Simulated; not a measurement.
# 73Ge nuclear quadrupole resonance in Ge2Pt

Cell: a COD entry, ions relaxed with PBE at fixed cell.

Space group Pnnm (No. 58); a = 5.7790, b = 6.1970, c = 2.9140 Å.

| site | Wyckoff | site symmetry | x | y | z |
| --- | --- | --- | --- | --- | --- |
| Ge | 4g | ..m | 0.1657 | 0.6281 | 0.0000 |
| Pt | 2a | ..2/m | 0.0000 | 0.0000 | 0.0000 |

One atom of each set is listed.

Level of theory: DFT, PBE, plane waves and PAW, scalar-relativistic, 420 eV cutoff, Γ-centred 8×8×16 k-points, Fermi–Dirac smearing 0.05 eV.

73Ge: I = 9/2, Q = -196.0 mb (year-2017 value). Static lattice, zero field.

Task: Predict the zero-field 73Ge lines of each site.

Result: For I = 9/2 and η = 0 the lines are |C_Q|/24 times 1, 2, 3 and 4; η shifts the lowest up most.

```tsv
site	atoms	V_zz (10²¹ V/m²)	C_Q (MHz)	η	line frequencies (MHz)
Ge	4	9.64	-45.7	0.61	3.69, 4.92, 5.27, 7.38
```

At this cell the PBE pressure is 6 GPa, so with PBE the cell would grow if it were relaxed. The run finds no gap above 0.1 eV (a metal, or nearly one), so the gradients can move by 10 % or more with the k-mesh. Without spin–orbit coupling the gradients at and beside Pt can be off by some per cent, at some sites by more.

The relaxation (3 steps) took 58 s of wall time (58 s of CPU time) and 1.3 GiB at its peak, on 1 thread of AMD EPYC 9R45 (Zen 5) (x86_64; 16 cores open to the job, memory cap 3.0 GiB, no GPU), a shared host with a load of 0.4 a core.
